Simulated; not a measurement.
# SiNi3 under changes of volume

One of the cells (11.109 Å³/atom); the others are scaled copies at fixed shape and fractional positions:

```
Ni Si
1.0
     3.54200    0.00000    0.00000
     0.00000    3.54200    0.00000
     0.00000    0.00000    3.54200
Ni Si
3 1
Direct
  0.50000 0.50000 0.00000
  0.50000 0.00000 0.50000
  0.00000 0.50000 0.50000
  0.00000 0.00000 0.00000
```

* Program: an electronic-structure code
* Functional: r2SCAN
* Potentials or basis: all-electron LAPW, scalar-relativistic
* Cutoff: 283 eV (chosen from the basis error)
* Basis error allowed: 0.002 eV/atom
* k mesh: 8 × 8 × 8
* Occupations: fermi-dirac, width 0.05 eV
* Spin: collinear spin, ferromagnetic start
* Starting moments: [1.0, 1.0, 1.0, 0.0] μB

| volume (Å³/atom) | energy over the lowest point (meV/atom) | pressure (GPa) |
| --- | --- | --- |
| 10.443 | 0.00 | -1.1 |
| 10.665 | 4.88 | -5.8 |
| 10.887 | 15.88 | -9.9 |
| 11.109 | 32.27 | -13.6 |
| 11.331 | 53.44 | -16.8 |
| 11.554 | ? | ? |
| 11.776 | 107.91 | -22.2 |

**Question.** What does the run at 11.554 Å³/atom give?

**Answer.** Energy over the lowest point 78.83 meV/atom; pressure -19.7 GPa.

Worked out: A Birch-Murnaghan fit of order 3 (a polynomial in V^(-2/3)) to the other rows has its minimum at 10.39 Å³/atom, just outside them, with B0 = V·E''(V) = 241 GPa and B' = 4.9. It gives 78.89 meV/atom at 11.554 Å³/atom, against the run's 78.83, and -dE/dV = -19.7 GPa, against -19.7.

Energies are extrapolated to zero smearing.

Caveats: the starting moments weren't kept.

Run times: 7 timed runs behind this (r2SCAN single point; inputs of 4 atoms) needed 34 to 57 s of wall time each (median 36 s), on 4 threads of Intel Xeon Platinum 8375C (Ice Lake). Launch command: `dft run input.yaml --threads 4 --pin off --max-ram 12288MiB --backend cpu --events-out ev --progress --plain --runs-dir out`. The hosts were shared, and the program was a development build.
